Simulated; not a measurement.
**SrTl: the effect of functional**

Crystal: SrTl.

```
Tl Sr
1.0
     4.03200    0.00000    0.00000
     0.00000    4.03200    0.00000
     0.00000    0.00000    4.03200
Tl Sr
1 1
Direct
  0.50000 0.50000 0.50000
  0.00000 0.00000 0.00000
```

Alike in all runs:

```yaml
Program: an electronic-structure code
Task: band structure
Potentials_or_basis: built-in PAW
k_mesh: 7 × 7 × 7
Occupations: fermi-dirac, width 0.05 eV
Spin: no spin polarisation
```

Problem. One run gave: pressure -2.1 GPa. Which functional did it use?
A. LDA
B. r2SCAN
C. BLYP

Solution. A.

| functional | cutoff | pressure (GPa) |
| --- | --- | --- |
| LDA | 420 eV | -2.1 |
| BLYP | 420 eV | 3.1 |
| r2SCAN | 500 eV | 0.5 |

Caveats: the PAW data sets come from PBE, with cores solved anew for the run's functional, which leaves a small shift of forces and pressure; the potentials were made for another functional, which shifts forces and pressure (some runs).

Not every run made on this cell is shown here.

Wall times with 2 atoms in the input: BLYP band structure, 2.9 s; LDA band structure, 3.5 s; r2SCAN band structure, 5.9 s. They ran on 2 threads of Intel Xeon at 2.7 GHz. Each time covers all that its run computed. The hosts were shared, and the program was a development build.
